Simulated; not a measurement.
Ag3SI (started from an entry of an open crystallographic database), relaxed with r2SCAN in a plane-wave code. The symmetry is Pm-3m (No. 221, cubic); a = 4.960 Å in the conventional setting, 24.41 Å³ an atom. Ag has 2 S at 2.48 Å and 4 I at 3.51 Å; S has 6 Ag at 2.48 Å; I has 12 Ag at 3.51 Å.

The axes x, y and z are those of this cell:
```
Ag S I
1.0
     4.96007    0.00000    0.00000
     0.00000    4.96007    0.00000
     0.00000    0.00000    4.96007
Ag S I
3 1 1
Direct
  0.50000 0.50000 0.00000
  0.00000 0.50000 0.50000
  0.50000 0.00000 0.50000
  0.50000 0.50000 0.50000
  0.00000 0.00000 0.00000
```

Unstrained: The PBE gap is indirect, 0.674 eV (M to Γ), below the direct gap of 1.079 eV at M. r2SCAN gives an indirect gap of 1.164 eV, from M to Γ; the least direct gap is 1.535 eV at M. With HSE06 the valence top lies at M and the conduction bottom at Γ, 1.698 eV higher; the smallest vertical gap, at M, is 2.213 eV. Meshes: PBE 6×6×6, r2SCAN 6×6×6, HSE06 4×4×4. Strains are changes of length per length, and xy shears are angles. After each strain the atoms were relaxed again with r2SCAN within the symmetry that the strain leaves, so tilts or polar shifts that break it weren't tested; points keep the names that they have in the unstrained zone. Calculated for a static, non-magnetic cell.

**Question.** Apply biaxial +0.85 % in x and y, z held. How far does the gap move, against the unstrained cell?

**Answer.** PBE: the gap goes from 0.674 to 0.631 eV (-0.043 eV). r2SCAN: the gap goes from 1.164 to 1.120 eV (-0.044 eV). HSE06: the gap goes from 1.698 to 1.656 eV (-0.042 eV). The r2SCAN energy rises by 1.2 meV an atom.

**Question.** Estimate what isotropic -2.51 % on every length does to the gap.

**Answer.** PBE: the gap goes from 0.674 to 0.864 eV (+0.190 eV). r2SCAN: the gap goes from 1.164 to 1.365 eV (+0.201 eV). HSE06: the gap goes from 1.698 to 1.886 eV (+0.188 eV). The r2SCAN energy rises by 24.7 meV an atom.

**Question.** Apply xy shear, engineering strain (angle) +3.07 %. How far does the gap move, against the unstrained cell?

**Answer.** PBE: the gap goes from 0.674 to 0.656 eV (-0.018 eV); the M points, equivalent before, split by 16 meV, and the valence top lies at those like (0, 1/2, 1/2). r2SCAN: the gap goes from 1.164 to 1.146 eV (-0.018 eV). HSE06: the gap goes from 1.698 to 1.679 eV (-0.019 eV); the M points, equivalent before, split by 17 meV, and the valence top lies at those like (0, 1/2, 1/2). The r2SCAN energy rises by 0.3 meV an atom.

No spin-orbit coupling is included; it can move band edges with weight on the heavy atoms by tenths of an eV.

The meshes of the hybrids are coarse, so their gaps aren't converged to the digits shown.

Wall times with 5 atoms in the input: PBE single point (4 runs), 2.5 to 5.9 s each; r2SCAN single point (4 runs), 5.1 to 15 s each; HSE06 single point (4 runs), 62 to 81 s each. They ran on 4 threads of Arm Neoverse V1. Launch command: `dft run input.yaml --threads 4 --pin off --max-ram 4608MiB --backend cpu --events-out ev --progress --plain --runs-dir out`. This isn't a like-for-like benchmark. The hosts were shared with other jobs. The program was a development build.
